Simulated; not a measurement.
Theory: DFT PBE, scalar-relativistic, plane waves, PAW. Settings: cutoff 420 eV, Γ-centred meshes spaced at most about 0.3 Å⁻¹, and about 0.25 Å⁻¹ or finer for metals (2π included), Gaussian smearing. No spin polarisation in the final relaxations.

These are static total energies at zero pressure.

Two relaxed structures of Al₃Ni₂:

A.

```
Al Ni
1.0
     4.04298    0.00000    0.00000
    -2.02149    3.50132    0.00000
     0.00000    0.00000    4.90504
Al Ni
3 2
Direct
  0.00000 0.00000 0.00000
  0.33333 0.66667 0.64756
  0.66667 0.33333 0.35244
  0.33333 0.66667 0.14648
  0.66667 0.33333 0.85352
```

B.

```
Al Ni
1.0
     3.84192    0.00000    0.00000
    -1.92096    3.32720    0.00000
     0.00000    0.00000    7.82145
Al Ni
3 2
Cartesian
  0.0000 0.0000 1.3272
  0.0000 0.0000 6.4942
  0.0000 0.0000 3.9107
  0.0000 2.2181 0.0000
  1.9210 1.1091 0.0000
```

**Question.** Which form is favoured at zero pressure, and by what margin per atom?

**Answer.** A is lower, by 0.81 eV/atom. A has space group P-3m1 (No. 164), 13.9 Å³/atom and no gap on its mesh; B has space group P6/mmm (No. 191), 20.0 Å³/atom and no gap. Counting all near atoms (those within 1.25 times the shortest distance at each site; a plus sign parts nearer from farther groups; a slash parts the counts of unlike sites), A has Al 11/6+6, Ni 11 and B has Al 2/8, Ni 3+6. The denser one is the lower, and pressure would at first widen the difference. Origin: A is a Materials Project cell, relaxed; B was invented.

Trial moments died out on the coarse mesh in P-3m1 and P6/mmm; another magnetic start might hold. With atoms moved at random, P-3m1 came back. Other cells relaxed within their symmetry can be saddle points.

The margin of 0.81 eV/atom is very large for two arrangements of the same metals, and it follows the number of Ni–Al contacts. A is the known Al₃Ni₂ type, a CsCl-derived structure with ordered vacancies on the Ni sublattice. Each Ni sits in a distorted cube of Al, which favours mixing of Ni d with Al s and p states, the main source of cohesion in nickel aluminides. B partly separates the elements, with Ni in flat honeycomb nets and Al in chains threading them. One Al site has only two near neighbours, both Al, and so takes no direct part in Ni–Al bonding. The open space between the chains probably adds to the cost, since the delocalised valence electrons of Al favour high coordination. The preference for A is therefore chemical as well as a matter of packing. It doesn't establish stability against decomposition into neighbouring Ni–Al phases, which would need their energies too.

Wall-clock times with 5 atoms in the input, where recorded: PBE single point (2 runs), 10 to 14 s each; PBE cell relaxation (2 runs), 52 to 60 s each. They ran on one thread of Arm Neoverse V1. Launch command: `dft run input.yaml --threads 1 --pin off --max-ram 2560MiB --backend cpu --events-out ev --progress --plain --runs-dir out`. The times give a sense of scale, and aren't a controlled comparison. The hosts were shared, and the program was a development build.
